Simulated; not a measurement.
**In2Si2O7: gradients before and after relaxing the atoms**

Start: an entry of the Crystallography Open Database (COD).

```xyz
22
Lattice="0.0000 4.7065 4.7065 4.7065 0.0000 4.7065 4.7065 4.7065 0.0000" Properties=species:S:1:pos:R:3 pbc="T T T"
In    5.8831    5.8831    5.8831
In    5.8831    3.5299    3.5299
In    3.5299    3.5299    5.8831
In    3.5299    5.8831    3.5299
Si    1.1766    1.1766    1.1766
Si    1.1766    3.5299    3.5299
Si    3.5299    3.5299    1.1766
Si    3.5299    1.1766    3.5299
O     7.0598    7.0598    7.0598
O     4.7065    4.7065    4.7065
O     0.4914    2.3533    2.3533
O     4.7065    7.5511    4.7065
O     4.2151    2.3533    2.3533
O     4.7065    1.8619    4.7065
O     2.3533    0.4914    2.3533
O     4.7065    4.7065    7.5511
O     2.3533    4.2151    2.3533
O     4.7065    4.7065    1.8619
O     1.8619    4.7065    4.7065
O     2.3533    2.3533    0.4914
O     7.5511    4.7065    4.7065
O     2.3533    2.3533    4.2151
```

Sites (sets of like atoms) are named by element and the number of their first atom in this list.

Method: Kohn–Sham DFT, PBE, plane waves and PAW, scalar-relativistic, 420 eV cutoff, Γ-centred 5×5×5 k-points, Fermi–Dirac smearing 0.02 eV.

The largest force at the start is 0.32 eV/Å. Relaxing the ions at fixed cell moves them by 0.014 Å at most (atom 14, O) and 0.010 Å rms.

```tsv
site	atom	moved (Å)	first shell before	first shell after	V_zz before (10²¹ V/m²)	η before
In	1	0.000	8 O at 2.04–2.36 Å	8 O at 2.04–2.37 Å	-14.12	0.00
Si	5	0.000	6 O at 1.80 Å	6 O at 1.79 Å	0.085	0.00
O11	11	0.014	2 Si at 1.80 Å, angle 135°	2 Si at 1.79 Å, angle 136°	-5.25	0.99
```

Task: What are V_zz and η after the relaxation?

Result: 

| site | atom | V_zz after | η after | change of V_zz |
| --- | --- | --- | --- | --- |
| In | 1 | -14.26 | 0.00 | -0.14 |
| Si | 5 | -0.032 | 0.00 | -0.12 |
| O11 | 11 | 5.29 | 0.95 | – |

The largest change of V_zz along a kept axis is on In, from -14.12 to -14.26. In per cent, |V_zz| changes by +1 on In (all sites that start above 0.5, bar those whose gradient vanishes or changes sign or whose main axis turns by over 40°). V_zz changes sign on Si (same axis). On O11 the largest principal value lies along another axis in the second run, so the two V_zz can't be compared directly. Sites without a gradient aren't listed.

At this cell the PBE pressure is 10 GPa, so with PBE the cell would grow if it were relaxed. Without spin–orbit coupling (the program notes it for In) the gradients can shift by some per cent, and by up to a factor of two, as the program warns.

Cost: of two timed runs behind this (inputs of 22 atoms), the shorter took 16 s of wall time and the longer 39 s, on one thread of Intel Xeon Platinum 8488C (Sapphire Rapids). Launch command: `dft run input.yaml --threads 1 --pin off --max-ram 2560MiB --backend cpu --events-out ev --progress --plain --runs-dir out`. The hosts were shared with other jobs. The program was a development build.
